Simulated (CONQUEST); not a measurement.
Crystal: MnS.

```xyz
4
Lattice="3.6833 0.0000 0.0000 0.0000 3.6833 0.0000 0.0000 0.0000 5.2090" Properties=species:S:1:pos:R:3 pbc="T T T"
Mn    0.0000    0.0000    0.0000
Mn    1.8417    1.8417    2.6045
S     0.0000    0.0000    2.6045
S     1.8417    1.8417    0.0000
```

```yaml
Program: CONQUEST 1.3
Task: single point
Functional: PBEsol
Potentials_or_basis: PseudoDojo NC PBEsol, DZP, grid cutoff 150 Ha
k_mesh: 7 × 7 × 5
Occupations: fermi-dirac, width 0.05 eV
Spin: collinear spin, ferromagnetic start
Starting_moments: "[4.0, 4.0, 0.0, 0.0] μB"
```

On this cell: pressure -5.9 GPa; largest force zero by symmetry; net moment 9.40 μB per cell; site moments Mn +4.58; S +0.11 μB; band gap on the k mesh none (metal or under the smearing width).

The same run follows on a disturbed copy (atoms moved at random, drawn with an rms of 0.05 Å):

```xyz
4
Lattice="3.6833 0.0000 0.0000 0.0000 3.6833 0.0000 0.0000 0.0000 5.2090" Properties=species:S:1:pos:R:3 pbc="T T T"
Mn    1.8103    1.8447    2.6194
Mn    3.6520    0.0030    0.0149
S     1.8291    1.8327    0.0460
S     3.6707    3.6743    2.6505
```

**Question.** What does the disturbed cell give?

**Answer.** The energy (extrapolated to zero smearing) moves by +0.8 meV/atom; pressure -5.7 GPa; largest force 0.102 eV/Å; net moment 9.40 μB per cell; site moments Mn +4.58; S +0.12 μB; band gap on the k mesh none (metal or under the smearing width).

Forces in eV/Å, atoms in the order of the input:
```
Mn   0.048 -0.029  0.085
Mn   0.048 -0.029  0.085
S   -0.045  0.031 -0.082
S   -0.045  0.031 -0.082
```

Caveats: the box holds several primitive cells, so bands are folded and the points are those of the box's own zone; moments can come out somewhat high in this basis; the basis of atomic orbitals isn't converged, which shifts pressures, moduli and gaps; semilocal functionals often make such compounds metallic where correlation or magnetic order opens a gap, which also shifts bond lengths; only a ferromagnetic start was run, and an antiferromagnetic order may lie lower in energy.

Of two timed runs behind this (PBEsol single point), the shorter needed 2.5 min of wall time and the longer 2.9 min, on one thread of Intel Xeon Platinum 8488C (Sapphire Rapids). Launch command: `OMP_NUM_THREADS=1 Conquest`. The hosts were shared with other jobs, which can slow a run.
